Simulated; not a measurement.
# Elastic constants of HfS at 15 GPa (stress–strain coefficients): input and output

Method: DFT LDA, scalar-relativistic, plane waves, PAW.

Launched with:
```bash
dft run input.yaml --threads 1 --pin off --max-ram 3072MiB --backend cpu --events-out ev --progress --plain --runs-dir out
```

Input (bare energies are in eV):
```yaml
crystal:
  lattice:
    - [3.2397646061, 0.0, 0.0]
    - [-1.6198823031, 2.8057184511, 0.0]
    - [0.0, 0.0, 3.3230418261]
  atoms:
    - { symbol: Hf, position: [0.0, 0.0, 0.0] }
    - { symbol: S, position: [0.6666666667, 0.3333333333, 0.5] }
basis:
  ecutwfc: 420
kpoints:
  mp_grid: { grid: [12, 12, 12] }
hamiltonian:
  xc: lda
scf:
  occupations: { method: fermi_dirac, width: 0.15 }
output:
  forces: true
  stress: true
  eigenvalues: true
elastic:
  mode: relaxed_ion
  amplitude: 0.005
```

From the output:
```
--- Elastic constants: 3 strain directions × 4 members + reference (group order 12) ---
  dense FFT box of the reference and of every strained cell: 24×24×24
  strains applied: 11, 33, 23; error gains: componentwise 1.00 (the most a stress slope's error grows in a printed constant), spectral 1.41 (1 for all six strains in a standard setting)
  C = ∂σ_k/∂η_j (tension-positive GPa; Voigt order 11 22 33 23 13 12):
       336.276    152.784    184.048      0.000      0.000      0.000
       152.784    336.276    184.048      0.000      0.000     -0.000
       184.059    184.059    414.528      0.000      0.000     -0.000
         0.000      0.000      0.000    211.777      0.000      0.000
         0.000      0.000      0.000      0.000    211.777      0.000
        -0.000      0.000      0.000      0.000      0.000     91.746
  reference stress σ⁰ (GPa):    -15.000    -15.000    -14.998     -0.000     -0.000     -0.000
  C* (energy form; C + prestress term) asymmetry max|C*_kj − C*_jk| = 1.233e-2 GPa — a small one proves nothing (zero by symmetry where the batch's group is 432, −43m or m−3m); a large one is finite-difference/SCF noise where every solve ...
  moduli (Voigt/Reuss/Hill, GPa): K = 236.54/231.96/234.25   G = 140.81/119.74/130.27   E = 329.70   ν = 0.265
  mechanically stable: yes (min eigenvalue of sym C = 91.75 GPa)
  harmonic check of the ions' relaxations: strain 23: 1 pair too noisy to judge
  the stresses are not corrected for the forces that the relaxations left standing (`elastic.f_tol`)
  strain η (Voigt 11):  stress-route row diagonal C_11 = 336.28 GPa, energy-path curvature d²(F+E_count+ΔE)/dδ²/Ω₀ = 336.29 GPa
    cells at ±δ against ±2δ: C11 336.37 and 336.67 GPa, apart by 0.09 % of the column's largest entry
         δ    σ_11 (GPa) F (eV) n_scf n_hpsi n_pw
    -1.000e-2     -18.4690      -16349.6844113       2   58592    612   relax 3 steps, max|allowed force component| 2.85e-5 eV/Å
    -5.000e-3     -16.7074      -16349.7009849       2   59434    615   relax 3 steps, max|allowed force component| 1.27e-6 eV/Å
     5.000e-3     -13.3437      -16349.7292814       2   59644    623   relax 3 steps, max|allowed force component| 1.82e-6 eV/Å
     1.000e-2     -11.7356      -16349.7410996       2   60641    623   relax 3 steps, max|allowed force component| 1.91e-6 eV/Å
  strain η (Voigt 33):  stress-route row diagonal C_33 = 414.53 GPa, energy-path curvature d²(F+E_count+ΔE)/dδ²/Ω₀ = 414.55 GPa
    cells at ±δ against ±2δ: C33 414.61 and 414.85 GPa, apart by 0.06 % of the column's largest entry
         δ    σ_33 (GPa) F (eV) n_scf n_hpsi n_pw
    -1.000e-2     -19.2620      -16349.6836699       9   61295    611   relax 0 steps, max|allowed force component| 2.78e-17 eV/Å
    -5.000e-3     -17.1003      -16349.7008004       5   53892    612   relax 0 steps, max|allowed force component| 5.09e-17 eV/Å
     5.000e-3     -12.9542      -16349.7290937       5   47161    623   relax 0 steps, max|allowed force component| 5.55e-17 eV/Å
     1.000e-2     -10.9651      -16349.7403663       7   51764    623   relax 0 steps, max|allowed force component| 8.33e-17 eV/Å
  strain η (Voigt 23):  stress-route row diagonal C_44 = 211.78 GPa, energy-path curvature d²(F+E_count+ΔE)/dδ²/Ω₀ = 219.28 GPa
    cells at ±δ against ±2δ: C44 211.75 and 211.69 GPa, apart by 0.03 % of the column's largest entry
         δ    σ_23 (GPa) F (eV) n_scf n_hpsi n_pw
    -1.000e-2      -2.1169      -16349.7138601       2   93372    617   relax 3 steps, max|allowed force component| 2.13e-5 eV/Å
    -5.000e-3      -1.0588      -16349.7154089       2   93555    623   relax 2 steps, max|allowed force component| 3.20e-5 eV/Å
     5.000e-3       1.0588      -16349.7154089       2   93485    623   relax 3 steps, max|allowed force component| 2.69e-6 eV/Å
     1.000e-2       2.1169      -16349.7138601       2   93255    617   relax 3 steps, max|allowed force component| 2.12e-5 eV/Å
```

Time: 22 min on 1 thread of AMD EPYC (Zen 3), on a shared host, peak memory 0.63 GiB.

In a metal, frequencies and elastic constants depend on the k mesh and the smearing, soft modes and shear constants most. Some empty bands missed the eigensolver's threshold. Spin–orbit coupling is left out, which matters for heavy elements. Other phases may be more stable at this pressure. A semilocal functional can close a gap that the real compound has.